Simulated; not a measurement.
**One structure type (Fm-3m), one member withheld**

All numbers below come from an electronic-structure code, DFT, LDA, all-electron LAPW, scalar-relativistic.

All cells have space group Fm-3m and are held fixed (conventional cell and sites). Prototypes and MP cells are computed structures that needn't be known or stable phases of these compounds. Gaps are the smallest over the k mesh and a high-symmetry path; Bader charges come from PAW runs of the same cells. Open d or f shells run without spin or U come out metallic where the real compound may not be. Semilocal functionals give too small gaps and can close them; gaps under 0.4 eV may also close off the mesh.

Spin–orbit coupling is left out, though it moves levels of the heavy atoms by tenths of an eV or more.

Semilocal functionals without a Hubbard term describe localised f shells poorly; where the shell is localised, the real material differs.

YbO: a = 4.75 Å, b = 4.75 Å, c = 4.75 Å; Yb 4a (0.000 0.000 0.000), O 4b (0.500 0.000 0.000); 10×10×10 mesh, smearing 0.01 eV, MP-relaxed cell mp-1216
BaO: a = 5.50 Å, b = 5.50 Å, c = 5.50 Å; Ba 4a (0.000 0.000 0.000), O 4b (0.500 0.000 0.000); 8×8×8 mesh, smearing 0.02 eV, COD 5910030, reported, may be off
SrO: a = 5.14 Å, b = 5.14 Å, c = 5.14 Å; Sr 4a (0.000 0.000 0.000), O 4b (0.500 0.000 0.000); 8×8×8 mesh, smearing 0.02 eV, COD 1100027, reported, may be off

```csv
compound,P (GPa),gap (eV),Bader charges (e)
BaO,-2.9,1.83,"Ba +1.42, O -1.42"
SrO,-4.2,3.16,"Sr +1.46, O -1.46"
```

Question: Predict the row of YbO (its pressure aside) (no spin polarisation).

Answer: Gap (eV): none, Bader charges (e): Yb +1.44, O -1.44.

Timing: 6 timed runs behind this (inputs of 2 atoms) took 6.6 to 14 s of wall time each (median 8 s), on one thread of Arm Neoverse V2 or Intel Xeon 6975P-C (Granite Rapids), where recorded. Some hosts were shared with other jobs. The program was a development build.
